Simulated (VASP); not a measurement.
## NiO2: equation of state with PBEsol

The system is NiO2.

```
CELL_PARAMETERS angstrom
2.43770 -1.40705 0.00000
2.43770 1.40705 0.00000
-1.60732 0.00000 4.52531
ATOMIC_POSITIONS crystal
Ni 0.00000 0.00000 0.00000
O 0.26200 0.26200 0.76900
O 0.73800 0.73800 0.23100
```

- Program: VASP 6.6.1
- Task: equation of state
- Functional: PBEsol
- Potentials or basis: VASP PAW PBE potentials, release 64 (Ni, O)
- Cutoff: 520 eV
- k mesh: 11 × 11 × 6
- Occupations: fermi-dirac, width 0.05 eV
- Spin: collinear spin, ferromagnetic start
- Starting moments: [1.0, 0.0, 0.0] μB
- Ladder: free
- Further INCAR settings: ALGO = Normal; EDIFF = 1e-07; NBANDS = 22

The equilibrium volume is 9.43 Å³/atom (rough: see the caveat) and the bulk modulus at fixed shape and positions is 223 GPa (rough).

Energy against volume, from the lowest point:
```csv
volume (Å³/atom),energy (meV/atom)
9.727,0.00
9.934,10.76
10.141,26.20
10.348,45.75
10.555,68.93
10.762,95.30
10.969,124.49
```

All runs of the series together: 12 min on 1 thread of Intel(R) Xeon(R) 6975P-C (Granite Rapids), on a shared host.

Caveat: the minimum lies near or beyond the end of the volumes run; the cell was scaled at fixed shape and fractional positions, which overstates the stiffness of a crystal with free parameters, most of all of layers and chains; the PAW data sets were made with another functional, which shifts forces and pressure a little.
